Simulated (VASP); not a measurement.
# NaCl3 (Pm-3n) in VASP: reference runs

How does NaCl3 come out in PBE? The cell is run as given and disturbed.

All numbers are computed with VASP 6.6.1; they aren't measurements. Logs are shortened: lines on timing, memory, paths and dates and some standing lists are left out, and cuts for length are marked.

### Step 1. The crystal as given

Symmetry: Pm-3n, No. 223, cubic system. Conventional cell: a = 5.527 Å, b = 5.527 Å, c = 5.527 Å, α = 90.00°, β = 90.00°, γ = 90.00°. Cl (site symmetry -4m2) has 2 Cl at 2.76 Å and 4 Na at 3.09 Å as nearest neighbours. Na (site symmetry m-3) has 12 Cl at 3.09 Å as nearest neighbours.

The cell comes from a database or a generator and needn't be the stable form of this composition.

### Step 2. Single point, PBE

INCAR reads:

```
SYSTEM = NaCl3
  PREC = Accurate
  ENCUT = 520
  EDIFF = 1E-7
  ISMEAR = -1
  SIGMA = 0.05
  LREAL = .FALSE.
  LASPH = .TRUE.
  NELM = 60
  ALGO = Normal
  ISIF = 2
  LWAVE = .FALSE.
  LCHARG = .TRUE.
  GGA = PE
  LELF = .TRUE.
  LVHAR = .TRUE.
  NBANDS = 38
```

KPOINTS reads:

```
regular mesh
0
G
  5 5 5
  0 0 0
```

POSCAR reads:

```
NaCl3
1.0
    5.5270050000      0.0000000000      0.0000000000
    0.0000000000      5.5270050000      0.0000000000
    0.0000000000      0.0000000000      5.5270050000
Cl Na
6 2
Direct
    0.2500000000      0.5000000000      0.0000000000
    0.0000000000      0.7500000000      0.5000000000
    0.5000000000      0.0000000000      0.2500000000
    0.7500000000      0.5000000000      0.0000000000
    0.0000000000      0.2500000000      0.5000000000
    0.5000000000      0.0000000000      0.7500000000
    0.0000000000      0.0000000000      0.0000000000
    0.5000000000      0.5000000000      0.5000000000
```

Potentials or basis: VASP PAW PBE potentials, release 64 (Cl, Na_pv).

The run is started by

```sh
> cat potpaw_PBE.64/Cl/POTCAR potpaw_PBE.64/Na_pv/POTCAR > POTCAR
> mpirun -np 1 vasp_std > vasp.out
```

OUTCAR:

```text
SYSTEM = NaCl3
   PREC = Accurate
   ENCUT = 520
   EDIFF = 1E-7
   ISMEAR = -1
   LREAL = .FALSE.
   LASPH = .TRUE.
   NELM = 60
   ISIF = 2
   GGA = PE

 ion  position               nearest neighbor table
   1  0.250  0.500  0.000-
   2  0.000  0.750  0.500-
   3  0.500  0.000  0.250-
   4  0.750  0.500  0.000-
   5  0.000  0.250  0.500-
   6  0.500  0.000  0.750-
   7  0.000  0.000  0.000-
   8  0.500  0.500  0.500-

  LATTYP: Found a simple cubic cell.
 ALAT       =     5.5270050000

  Lattice vectors:

 A1 = (   5.5270050000,   0.0000000000,   0.0000000000)
 A2 = (   0.0000000000,   5.5270050000,   0.0000000000)
 A3 = (   0.0000000000,   0.0000000000,   5.5270050000)

Analysis of symmetry for initial positions (statically):
=====================================================================
 Subroutine PRICEL returns:
 Original cell was already a primitive cell.

 Routine SETGRP: Setting up the symmetry group for a
 simple cubic supercell.

 Subroutine GETGRP returns: Found 48 space group operations
 (whereof 24 operations were pure point group operations)
 out of a pool of 48 trial point group operations.

The static configuration has the point symmetry T_h .
 The point group associated with its full space group is O_h .

Analysis of symmetry for dynamics (positions and initial velocities):
=====================================================================
 Subroutine PRICEL returns:
 Original cell was already a primitive cell.

 Routine SETGRP: Setting up the symmetry group for a
 simple cubic supercell.

 Subroutine GETGRP returns: Found 48 space group operations
 (whereof 24 operations were pure point group operations)
 out of a pool of 48 trial point group operations.

The dynamic configuration has the point symmetry T_h .
 The point group associated with its full space group is O_h .

 Subroutine INISYM returns: Found 48 space group operations
 (whereof 24 operations are pure point group operations),
 and found     1 'primitive' translations

----------------------------------------------------------------------------------------

                                     Primitive cell

  volume of cell :     168.8378

  direct lattice vectors                    reciprocal lattice vectors
     5.527005000  0.000000000  0.000000000     0.180929816  0.000000000  0.000000000
     0.000000000  5.527005000  0.000000000     0.000000000  0.180929816  0.000000000
     0.000000000  0.000000000  5.527005000     0.000000000  0.000000000  0.180929816

  length of vectors
     5.527005000  5.527005000  5.527005000     0.180929816  0.180929816  0.180929816

  position of ions in fractional coordinates (direct lattice)
     0.250000000  0.500000000  0.000000000
     0.000000000  0.750000000  0.500000000
     0.500000000  0.000000000  0.250000000
     0.750000000  0.500000000  0.000000000
     0.000000000  0.250000000  0.500000000
     0.500000000  0.000000000  0.750000000
     0.000000000  0.000000000  0.000000000
     0.500000000  0.500000000  0.500000000

  ion indices of the primitive-cell ions
   primitive index   ion index
                 1           1
                 2           2
                 3           3
                 4           4
                 5           5
                 6           6
                 7           7
                 8           8

----------------------------------------------------------------------------------------

 KPOINTS: regular mesh

Automatic generation of k-mesh.
 Grid dimensions read from file:
 generate k-points for:    5    5    5

 Generating k-lattice:

  Cartesian coordinates                     Fractional coordinates (reciprocal lattice)
     0.036185963  0.000000000  0.000000000     0.200000000  0.000000000  0.000000000
     0.000000000  0.036185963  0.000000000     0.000000000  0.200000000  0.000000000
     0.000000000  0.000000000  0.036185963     0.000000000  0.000000000  0.200000000

  Length of vectors
     0.036185963  0.036185963  0.036185963

  Shift w.r.t. Gamma in fractional coordinates (k-lattice)
     0.000000000  0.000000000  0.000000000

 Subroutine IBZKPT returns following result:
 ===========================================

 Found     10 irreducible k-points:

 Following reciprocal coordinates:
            Coordinates               Weight
  0.000000  0.000000  0.000000      1.000000
  0.200000  0.000000  0.000000      6.000000
  0.400000  0.000000  0.000000      6.000000
  0.200000  0.200000  0.000000     12.000000
  0.400000  0.200000  0.000000     24.000000
  0.400000  0.400000  0.000000     12.000000
  0.200000  0.200000  0.200000      8.000000
  0.400000  0.200000  0.200000     24.000000
  0.400000  0.400000  0.200000     24.000000
  0.400000  0.400000  0.400000      8.000000
   k-points           NKPTS =     10   k-points in BZ     NKDIM =     10   number of bands    NBANDS=     38
   number of dos      NEDOS =    301   number of ions     NIONS =      8
   total plane-waves  NPLWV =  74088
   dimension x,y,z NGX =    42 NGY =   42 NGZ =   42
   dimension x,y,z NGXF=    84 NGYF=   84 NGZF=   84
   ions per type =               6   2
   NGX,Y,Z   is equivalent  to a cutoff of  12.63, 12.63, 12.63 a.u.
   NGXF,Y,Z  is equivalent  to a cutoff of  25.27, 25.27, 25.27 a.u.
 SYSTEM =  NaCl3
   PREC   = accura    normal or accurate (medium, high low for compatibility)
   ISTART =      0    job   : 0-new  1-cont  2-samecut
   ICHARG =      2    charge: 1-file 2-atom 10-const
   ISPIN  =      1    spin polarized calculation?
   LNONCOLLINEAR =      F non collinear calculations
   LSORBIT =      F    spin-orbit coupling
   LASPH  =      T    aspherical Exc in radial PAW
   ENCUT  =  520.0 eV  38.22 Ry    6.18 a.u.  10.28 10.28 10.28*2*pi/ulx,y,z
   NELM   =     60;   NELMIN=  2; NELMDL= -5     # of ELM steps
   EDIFF  = 0.1E-06   stopping-criterion for ELM
   LREAL  =      F    real-space projection
   EDIFFG = 0.1E-05   stopping-criterion for IOM
   NSW    =      0    number of steps for IOM
   IBRION =     -1    ionic relax: 0-MD 1-quasi-New 2-CG
   NFREE  =      0    steps in history (QN), initial steepest desc. (CG)
   ISIF   =      2    stress and relaxation
   ISYM   =      2    0-nonsym 1-usesym 2-fastsym
   POTIM  = 0.5000    time-step for ionic-motion
   TEBEG  =    0.0;   TEEND  =   0.0 temperature during run
   PSTRESS=    0.0 pullay stress
   NELECT =      56.0000    total number of electrons
   NUPDOWN=      -1.0000    fix difference up-down
   EMIN   =  10.00;   EMAX   =-10.00  energy-range for DOS
   EFERMI =   0.00;   METHOD = LEGACY
   ISMEAR =    -1;   SIGMA  =   0.05  broadening in eV -4-tet -1-fermi 0-gaus
   EFERMI_NEDOS =   21; number of points for ismear=-14 and -15
   IALGO  =     38    algorithm
   IMIX   =      4    mixing-type and parameters
     AMIX     =   0.40;   BMIX     =  1.00
     AMIX_MAG =   1.60;   BMIX_MAG =  1.00
  volume/ion in A,a.u.               =      21.10       142.42
  Fermi-wavevector in a.u.,A,eV,Ry     =   1.133220  2.141476 17.472439  1.284188
  Thomas-Fermi vector in A             =   2.269923
   LORBIT       =      0    0 simple, 1 ext, 2 COOP (PROOUT), +10 PAW based schemes
   GGA     = PE    functional components
   LHFCALC =     F    Hartree Fock is set to
   AEXX    =    0.0000 exact exchange contribution
   IVDW    =     0    specifies the selected vdW correction
   LEPSILON=     F    determine dielectric tensor
   LRPA    =     F    only Hartree local field effects (RPA)
 non-spin polarized calculation
  energy-cutoff  :      520.00
  volume of cell :      168.84
 maximum number of plane-waves:      4567
 NGX is ok and might be reduce to    42
   NGX = 21   NGY = 21   NGZ = 21

 number of electron      55.9999983 magnetization

 Free energy of the ion-electron system (eV)
  ---------------------------------------------------
  ext. energy  EPLUGINS =         0.00000000
  ---------------------------------------------------
  free energy    TOTEN  =       -18.45573093 eV

  energy without entropy =      -18.40482308  energy(sigma->0) =      -18.43027700

 E-fermi :   0.9019     XC(G=0):  -9.0207

 val. band max:        0.8266167615   @ k =   0.4000   0.2000   0.0000
 cond. band min:       0.9483932139   @ k =   0.4000   0.4000   0.0000
 fundamental gap:      0.1217764524
 Fermi energy:         0.9018942192

 k-point     1 :       0.0000    0.0000    0.0000
  band No.  band energies     occupation
      1     -20.6937      2.00000
      2     -20.6937      2.00000
      3     -20.6937      2.00000
      4     -20.6916      2.00000
      5     -20.6916      2.00000
      6     -20.6916      2.00000
[... 30 lines left out ...]
     37      10.6911      0.00000
     38      10.6911      0.00000

 k-point     2 :       0.2000    0.0000    0.0000
  band No.  band energies     occupation
      1     -20.6940      2.00000
      2     -20.6935      2.00000
      3     -20.6935      2.00000
      4     -20.6922      2.00000
      5     -20.6917      2.00000
      6     -20.6917      2.00000
[... 30 lines left out ...]
     37      10.8912      0.00000
     38      10.8912      0.00000

 k-point     3 :       0.4000    0.0000    0.0000
  band No.  band energies     occupation
      1     -20.6941      2.00000
      2     -20.6935      2.00000
      3     -20.6929      2.00000
      4     -20.6929      2.00000
      5     -20.6922      2.00000
      6     -20.6922      2.00000
[... 30 lines left out ...]
     37      11.3009      0.00000
     38      11.3009      0.00000

 k-point     4 :       0.2000    0.2000    0.0000
  band No.  band energies     occupation
      1     -20.6945      2.00000
      2     -20.6933      2.00000
      3     -20.6931      2.00000
      4     -20.6931      2.00000
      5     -20.6919      2.00000
      6     -20.6916      2.00000
[... 30 lines left out ...]
     37      11.0918      0.00000
     38      11.2744      0.00000

 k-point     5 :       0.4000    0.2000    0.0000
  band No.  band energies     occupation
      1     -20.6949      2.00000
      2     -20.6943      2.00000
      3     -20.6928      2.00000
      4     -20.6924      2.00000
      5     -20.6923      2.00000
      6     -20.6919      2.00000
[... 30 lines left out ...]
     37      11.0577      0.00000
     38      11.3570      0.00000

 k-point     6 :       0.4000    0.4000    0.0000
  band No.  band energies     occupation
      1     -20.6957      2.00000
      2     -20.6955      2.00000
      3     -20.6926      2.00000
      4     -20.6924      2.00000
      5     -20.6919      2.00000
      6     -20.6917      2.00000
[... 30 lines left out ...]
     37      11.3205      0.00000
     38      11.5942      0.00000

 k-point     7 :       0.2000    0.2000    0.2000
  band No.  band energies     occupation
      1     -20.6942      2.00000
      2     -20.6942      2.00000
      3     -20.6936      2.00000
      4     -20.6924      2.00000
      5     -20.6918      2.00000
      6     -20.6918      2.00000
[... 30 lines left out ...]
     37      10.6608      0.00000
     38      11.6942      0.00000

 k-point     8 :       0.4000    0.2000    0.2000
  band No.  band energies     occupation
      1     -20.6948      2.00000
      2     -20.6946      2.00000
      3     -20.6934      2.00000
      4     -20.6925      2.00000
      5     -20.6920      2.00000
      6     -20.6919      2.00000
[... 30 lines left out ...]
     37      11.0689      0.00000
     38      11.2773      0.00000

 k-point     9 :       0.4000    0.4000    0.2000
  band No.  band energies     occupation
      1     -20.6952      2.00000
      2     -20.6952      2.00000
      3     -20.6932      2.00000
      4     -20.6927      2.00000
      5     -20.6920      2.00000
      6     -20.6919      2.00000
[... 30 lines left out ...]
     37      11.5053      0.00000
     38      11.7186      0.00000

 k-point    10 :       0.4000    0.4000    0.4000
  band No.  band energies     occupation
      1     -20.6947      2.00000
      2     -20.6942      2.00000
      3     -20.6942      2.00000
      4     -20.6929      2.00000
      5     -20.6929      2.00000
      6     -20.6924      2.00000
[... 30 lines left out ...]
     37      10.9658      0.00000
     38      11.2899      0.00000

------------------------ aborting loop because EDIFF is reached ----------------------------------------

  FORCE on cell =-STRESS in cart. coord.  units (eV):
  Direction    XX          YY          ZZ          XY          YZ          ZX
  --------------------------------------------------------------------------------------
  -------------------------------------------------------------------------------------
  Total       -0.0394673     -0.0394673     -0.0394673     -0.0000000      0.0000000      0.0000000
  in kB       -0.3745233     -0.3745233     -0.3745233     -0.0000000      0.0000000      0.0000000
  external PRESSURE =      -0.3745233 kB  Pullay stress =       0.0000000 kB

 VOLUME and BASIS-vectors are now :
 -----------------------------------------------------------------------------
  energy-cutoff  :      520.00
  volume of cell :      168.84
      direct lattice vectors                 reciprocal lattice vectors
     5.527005000  0.000000000  0.000000000     0.180929816  0.000000000  0.000000000
     0.000000000  5.527005000  0.000000000     0.000000000  0.180929816  0.000000000
     0.000000000  0.000000000  5.527005000     0.000000000  0.000000000  0.180929816

 POSITION                                       TOTAL-FORCE (eV/Angst)
 -----------------------------------------------------------------------------------
      1.38175      2.76350      0.00000        -0.000000     -0.000000     -0.000000
      0.00000      4.14525      2.76350        -0.000000      0.000000      0.000000
      2.76350      0.00000      1.38175        -0.000000      0.000000     -0.000000
      4.14525      2.76350      0.00000         0.000000     -0.000000     -0.000000
      0.00000      1.38175      2.76350         0.000000      0.000000     -0.000000
      2.76350      0.00000      4.14525        -0.000000     -0.000000      0.000000
      0.00000      0.00000      0.00000        -0.000000      0.000000      0.000000
      2.76350      2.76350      2.76350        -0.000000      0.000000      0.000000
 -----------------------------------------------------------------------------------
    total drift:                                0.000000      0.000000     -0.000000

  FREE ENERGIE OF THE ION-ELECTRON SYSTEM (eV)
  ---------------------------------------------------
  free  energy   TOTEN  =       -18.4557309282 eV

  energy  without entropy=      -18.4048230782  energy(sigma->0) =      -18.43027700
```

Wall time 38 s (1 thread of Intel Xeon 6975P-C (Granite Rapids), shared host); peak memory 0.27 GiB.

What came out:

- Free energy: -18.4557 eV
- Pressure: 0.0 GPa
- Band gap on the k mesh: none (metal or under the smearing width)

Levels at points of the mesh, in eV from the Fermi level:
```tsv
k point	band 26	band 27	band 28	band 29	band 30	band 31
(0.00, 0.00, 0.00)	-0.25	-0.25	1.56	1.56	1.56	5.98
```

### Step 3. Single point, PBE (atoms moved at random, drawn with an rms of 0.05 Å)

INCAR reads:

```
  ALGO = Normal
  EDIFF = 1E-7
  ENCUT = 520
  GGA = PE
  ISIF = 2
  ISMEAR = -1
  LASPH = True
  LCHARG = False
  LREAL = False
  LWAVE = False
  NBANDS = 38
  NELM = 100
  PREC = Accurate
  SIGMA = 0.05
```

KPOINTS reads:

```
k-points
0
Gamma
  5 5 5
```

POSCAR reads:

```
NaCl3
1.0
    5.5270050000      0.0000000000      0.0000000000
    0.0000000000      5.5270050000      0.0000000000
    0.0000000000      0.0000000000      5.5270050000
Cl Na
6 2
Direct
    0.2428930000      0.5066900000      0.0009210000
   -0.0087770000      0.7459970000      0.4991730000
    0.5022710000      0.0037980000      0.2499250000
    0.7544760000      0.5029550000      0.0063950000
   -0.0027370000      0.2469560000      0.4986740000
    0.5012580000      0.0001260000      0.7520760000
    0.0004610000      0.0006860000     -0.0044690000
    0.4966550000      0.4958790000      0.5017440000
```

Potentials or basis: VASP PAW PBE potentials, release 64 (Cl, Na_pv).

The run is started by

```sh
> cat potpaw_PBE.64/Cl/POTCAR potpaw_PBE.64/Na_pv/POTCAR > POTCAR
> mpirun -np 1 vasp_std > vasp.out
```

Wall time 3.1 min (1 thread of Intel Xeon 6975P-C (Granite Rapids), shared host); peak memory 0.43 GiB.

It converged, with:

```
Free energy            : -18.4470 eV
Pressure               : 0.0 GPa
Largest force          : 0.127 eV/Å
Band gap on the k mesh : none (metal or under the smearing width)
```

Forces in eV/Å, atoms in the order of the input:
```
Cl   0.026 -0.066  0.009
Cl   0.118  0.033  0.034
Cl  -0.079 -0.029 -0.010
Cl  -0.029 -0.013 -0.103
Cl   0.020  0.003  0.044
Cl  -0.050  0.041  0.009
Na   0.004  0.013  0.011
Na  -0.009  0.018  0.005
```

Stress tensor (GPa, compression positive):
```
 0.02 -0.02  0.05
-0.02 -0.08 -0.03
 0.05 -0.03  0.08
```

Levels at points of the mesh, in eV from the Fermi level:
| k point | band 24 | band 25 | band 26 | band 27 | band 28 | band 29 | band 30 | band 31 | band 32 | band 33 |
| --- | --- | --- | --- | --- | --- | --- | --- | --- | --- | --- |
| (0.00, 0.00, 0.00) | -0.65 | -0.25 | -0.25 | -0.25 | 1.55 | 1.55 | 1.57 | 5.97 | 7.04 | 8.91 |
